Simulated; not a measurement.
# CaGaN: frozen-core PAW against all-electron methods

```xyz
6
Lattice="3.5700 0.0000 0.0000 0.0000 3.5700 0.0000 0.0000 0.0000 7.5580" Properties=species:S:1:pos:R:3 pbc="T T T"
Ca    0.0000    1.7850    4.9150
Ca    1.7850    0.0000    2.6430
Ga    0.0000    1.7850    0.6341
Ga    1.7850    0.0000    6.9239
N     0.0000    1.7850    2.4941
N     1.7850    0.0000    5.0639
```

Atoms are numbered in the order listed.

The cell is COD entry 2106735, as deposited and not checked against the literature; nothing was relaxed.

Methods: DFT, PBE, PAW with the program's default frozen-core files, scalar-relativistic; DFT, PBE, all-electron PAW with datasets made for the crystal, scalar-relativistic; DFT, PBE, all-electron LAPW, scalar-relativistic.

For PAW: a Γ-centred 7×7×4 k mesh, Fermi–Dirac smearing of 0.01 eV, cutoff 420 eV, no spin polarisation. The crystal-made all-electron datasets (AE datasets) take a cutoff of 460 eV at this cell. LAPW targets a basis error of 0.5 meV/atom. The runs share mesh, smearing and spin set-up. Plane-wave (PAW) pressures include the program's estimate of the Pulay term.

Stress and pressure are positive in compression.

Levels count from the Fermi level.

```
                      quantity     PAW  AE datasets    LAPW
                pressure (GPa)    0.77         0.76    0.76
               stress xx (GPa)    0.82         0.83    0.83
               stress zz (GPa)    0.67         0.63    0.63
        force on Ca1, z (eV/Å)  -0.143       -0.143  -0.143
        force on Ga3, z (eV/Å)  -0.022       -0.013  -0.013
         force on N5, z (eV/Å)  -0.052       -0.059  -0.060
highest filled level at R (eV)  -1.759       -1.760  -1.760
  lowest empty level at R (eV)   3.007        3.008   3.008
highest filled level at Z (eV)  -0.887       -0.888  -0.888
  lowest empty level at Z (eV)   1.078        1.079   1.079
highest filled level at X (eV)  -1.751       -1.752  -1.752
  lowest empty level at X (eV)   3.490        3.491   3.491
```

PAW's pressure differs from the LAPW value by about 0.01 GPa or less.

Timing: 3 timed runs behind this (inputs of 6 atoms) took 28 s to 2.1 min of wall time each, on 2 threads (processor not recorded). The program was a development build.
